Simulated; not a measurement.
YbNi2B2C

Computed with an electronic-structure code (plane waves, PAW, 420 eV cutoff): PBE, scalar-relativistic, collinear spin, 12×12×12 k-mesh, Gaussian smearing of 0.05 eV. The datasets are the program's generated set soft_2.

```
B C Ni Yb
1.0
    -1.76358    1.76358    5.18847
     1.76358   -1.76358    5.18847
     1.76358    1.76358   -5.18847
B C Ni Yb
2 1 2 1
Direct
  0.35696 0.35696 0.00000
  0.64304 0.64304 0.00000
  0.50000 0.50000 0.00000
  0.75000 0.25000 0.50000
  0.25000 0.75000 0.50000
  0.00000 0.00000 0.00000
```

The chain of runs began from a structure of the Materials Project database, expanded in volume; all values here are this work's own. Such entries can be computed or ordered models and not known phases.

Magnetic state: non-magnetic, site spin moments none.

The cell has space group I4/mmm (read at 0.01 Å). In it the stress is 0.00, 0.00, 0.00, 0.00, 0.00, 0.00 GPa and the largest force component 0.002 eV/Å. Each change below starts from this cell, without further relaxation. Stress is in GPa, positive in compression, in the order xx, yy, zz, yz, xz, xy; energies are counted from the cell above and are free energies with the smearing's entropy, which match forces and stress in a metal.

What happens when atom 5 (Ni) is moved by 0.12 Å along x?

The energy changes by 93.7 meV per cell, and the force on it along the shift is -1.573 eV/Å (−F/u = 13.11 eV/Å²). Stress: 0.92, 0.83, 0.43, 0.00, 1.69, 0.00.
```tsv
atom	Fx (eV/Å)	Fy	Fz
B1	0.523	0.000	0.149
B2	0.136	0.000	-0.009
C3	0.063	0.000	0.013
Ni4	0.800	0.000	-0.012
Ni5	-1.573	0.000	-0.135
Yb6	0.051	0.000	-0.006
```
In a harmonic crystal the energy would rise by −½F·u = ½ × 13.11 × 0.12² eV = 94.4 meV, which matches.

One atom was moved along a Cartesian axis, and these forces appeared. Which atom, and about how far?
```
atom  Fx (eV/Å)     Fy      Fz
  B1      0.023  0.000   0.002
  B2      0.083  0.000  -0.006
  C3      0.011  0.000   0.000
 Ni4     -0.259  0.000   0.004
 Ni5      0.133  0.000   0.000
 Yb6      0.009  0.000   0.000
```

Atom 4 (Ni) is moved by 0.02 Å along x; the energy changes by 2.6 meV per cell.

What stress follows from an engineering strain of 3 % in xx, atoms carried along?

-7.46, -2.95, -2.78, 0.00, 0.00, 0.00 GPa; the energy changes by 46.4 meV per cell.
```tsv
atom	Fx (eV/Å)	Fy	Fz
B1	0.000	0.000	-0.117
B2	0.000	0.000	0.117
C3	0.000	0.000	0.000
Ni4	0.000	0.000	-0.084
Ni5	0.000	0.000	0.084
Yb6	0.000	0.000	0.000
```
The change of the stress over the strain gives a clamped-atom stiffness of about 249 GPa for this component, a secant value that lies under the elastic constant in tension and over it in compression, by several per cent for each per cent of strain.
In a harmonic crystal the energy would rise by V(½Cε² − σ₀ε), with σ₀ the stress of the unstrained cell, = 45.1 meV, which matches.

What stress follows from an engineering strain of 3 % in yz, atoms carried along?

0.06, 0.18, 0.03, -2.43, 0.00, 0.00 GPa; the energy changes by 14.7 meV per cell.
```
atom  Fx (eV/Å)      Fy      Fz
  B1      0.000  -0.149   0.008
  B2      0.000   0.149  -0.008
  C3      0.000   0.000   0.000
 Ni4      0.000   0.164   0.001
 Ni5      0.000  -0.164  -0.001
 Yb6      0.000   0.000   0.000
```
The change of the stress over the strain gives a clamped-atom stiffness of about 81 GPa for this component.
In a harmonic crystal the energy would rise by V(½Cε² − σ₀ε), with σ₀ the stress of the unstrained cell, = 14.7 meV, which matches.

Without a U the 4f levels of Yb lie too near the Fermi level, so their share of the states there, and what hangs on it, is overstated. Scalar-relativistic only: spin–orbit splittings of the heavy atoms' levels are missing. The run wasn't fully tested for a lower electronic state.

The recoil after a nickel shift follows the bond directions. Of the two boron sites, the one whose Ni–B bonds lie partly along the displacement takes 0.523 eV/Å, whereas the other, with bonds perpendicular to it, takes only 0.136 eV/Å. Any bond that is stiffer along its length than across it would give this contrast, so the forces alone don't identify the orbitals involved. The larger force on the other nickel is summed over four in-plane contacts, so it doesn't show that Ni–Ni bonds are stronger than Ni–B bonds. Both strains leave forces on boron and nickel, and relaxing these internal coordinates would soften the response.

The compound is known as a heavy-fermion metal with nearly trivalent ytterbium, whose local moments are screened by conduction electrons. A static non-magnetic solution can't represent that state, and the missing moment isn't evidence of Kondo screening. The cell is also wider in the plane and shorter along c than the measured one, as expected in this family for a larger rare-earth ion. This suggests that PBE overfills the 4f shell and pushes ytterbium towards the divalent state.

Time and hardware: 5 timed runs behind this (inputs of 6 atoms) took 53 s to 2.3 min of wall time each (median 89 s), on 4 threads of Arm Neoverse V1. Launch command: `dft run input.yaml --threads 4 --pin off --max-ram 7168MiB --backend cpu --events-out ev --progress --plain --runs-dir out`. The hosts were shared with other jobs. The program was a development build.
